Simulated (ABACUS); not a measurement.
CuO (Tenorite): single point with PBE

CuO (Tenorite):

```
Cu O
1.0
     2.34185   -1.71130    0.00000
     2.34185    1.71130    0.00000
    -0.85003    0.00000    5.05787
Cu O
2 2
Cartesian
  0.7459 -0.8557 2.5289
  1.1709 0.8557 0.0000
  1.7043 0.2793 3.7934
  2.1293 -0.2793 1.2645
```

```yaml
Program: ABACUS 3.10.1
Task: single point
Functional: PBE
Potentials_or_basis: PseudoDojo NC SR 0.4.1 PBE standard
Cutoff: 1252 eV
Density_cutoff: 5007 eV
Basis: plane waves
k_mesh: 10 × 10 × 5
Occupations: fermi-dirac, width 0.05 eV
Spin: no spin polarisation
```

```json
{"Largest force": "0.280 eV/Å", "Band gap on the k mesh": "none (metal or under the smearing width)"}
```

Forces in eV/Å, atoms in the order of the input:
```
Cu   0.000  0.000  0.000
Cu   0.000  0.000  0.000
O    0.000 -0.280  0.000
O    0.000  0.280  0.000
```

Levels at points of the mesh, in eV from the Fermi level:
```tsv
k point	band 21	band 22	band 23	band 24	band 25	band 26	band 27	band 28
(0.00, 0.00, 0.00)	-2.32	-2.14	-2.08	-1.59	0.21	0.93	1.69	5.99
(0.50, 0.00, 0.00)	-1.98	-1.53	-1.48	-1.33	-0.01	0.24	4.81	6.26
(0.50, 0.50, 0.00)	-2.06	-2.05	-1.64	-1.14	-0.61	1.05	3.30	7.04
```

Run time: 51 s on 4 MPI ranks on Intel(R) Xeon(R) Platinum 8488C (Sapphire Rapids) (shared host), peak memory 0.68 GiB a rank.

Caveat: the run has no spin polarisation; semilocal functionals often make such compounds metallic where correlation or magnetic order opens a gap, which also shifts bond lengths. With open d or f shells a metallic result of PBE can be an artefact of self-interaction; +U or a hybrid may open a gap.
